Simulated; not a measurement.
# CuBiSeO: pressure against volume

CuBiSeO, P4/nmm, a = 3.957 Å, c = 9.131 Å. The structure is a Materials Project entry; whether it is the stable form wasn't checked. The program: PBE+U, PAW, 420 eV, Γ-centred 10×10×4 mesh on 8 atoms, Gaussian smearing 0.02 eV; U_eff Cu 4.00 eV; no spin polarisation. Shape and atoms are relaxed at each volume; pressure is positive in compression.

| V (Å³/atom) | P (GPa) |
| --- | --- |
| 15.731 | ? |
| 16.267 | 8.87 |
| 16.803 | 5.39 |
| 17.340 | 2.46 |
| 17.876 | 0.00 |
| 18.412 | -2.04 |
| 18.949 | -3.76 |
| 19.664 | -5.60 |

Problem. Take V0 = 17.876 Å³/atom, fit the third-order Birch–Murnaghan form to the other rows, and predict the missing pressure.

Solution. With the Eulerian strain f = ½[(V0/V)^(2/3) − 1] and y = P/[3f(1 + 2f)^(5/2)], the form is the line y = B0 + 1.5 B0 (B0′ − 4) f. Rows (f, y): 0.03245, 77.9; 0.02107, 76.9; 0.01025, 76.0; -0.00975, 73.3; -0.01906, 72.5; -0.03079, 71.1. Means f = 0.0006950, y = 74.617; Σ(Δf)² = 0.003005, ΣΔfΔy = 0.3303; the slope is their ratio. y = 74.54 + 109.9 f GPa, so B0 = 74.5 GPa and B0′ = 4 + 2 × (109.9)/(3 × 74.54) = 4.98. At V = 15.731, f = 0.04448, y = 79.43 and P = 13.12 GPa. The run gave 12.96 GPa, so the fit is 0.16 GPa too high, 0.86 % of the span of the series, against an rms of 0.01 GPa on the fitted rows. The row lies outside the fitted range. A fourth-order term fitted to the same rows gives P = 13.06 GPa at this row's volume (the line 13.12, the run 12.96), which recovers part of the miss.

Spin–orbit coupling is left out, which can shift energies with elements as heavy as these.

Cost: 8 runs of about 12 core-minutes in all, on AMD EPYC 9R45 (Zen 5) (shared hosts).